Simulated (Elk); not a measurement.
**Os in Elk: convergence with k mesh**

Crystal: Os.

```
Os
1.0
     0.00000    1.94500    1.94500
     1.94500    0.00000    1.94500
     1.94500    1.94500    0.00000
Os
1
Direct
  0.00000 0.00000 0.00000
```

This isn't the form of Os at room conditions, which is hcp.

| Property | Result |
| --- | --- |
| Program | Elk 11.2.3 (patched build) |
| Task | convergence study |
| Functional | LDA |
| Potentials or basis | APW+lo |
| rgkmax | 8 |
| k mesh | 2 × 2 × 2 |
| Occupations | fermi-dirac, width 0.05 eV |
| Spin | no spin polarisation |

These are the settings of the first run; the series varies k mesh, with any setting tied to it.

Hardware: 4 threads of Arm Neoverse V1 (shared host).

```tsv
k mesh	energy less the tightest run, at zero smearing (meV/atom)	SCF cycles	CPU time (s)	peak memory (GiB)
2 × 2 × 2	3454.74	26	6.8	0.1
4 × 4 × 4	-15.59	18	7.1	0.08
6 × 6 × 6	53.23	18	10	0.08
8 × 8 × 8	-20.25	18	15	0.09
10 × 10 × 10	30.84	18	22	0.09
12 × 12 × 12	-23.44	18	32	0.09
14 × 14 × 14	1.36	18	44	0.09
17 × 17 × 17	0.00	18	68	0.09
```

Not settled before the last step: the energy (to 1 meV/atom). Meshes of other sizes hit other points, so gaps and Fermi surfaces needn't settle smoothly. The tightest run that finished is the yardstick and may itself not be fully converged.

The run has no spin-orbit coupling, so splittings on Os are missing.
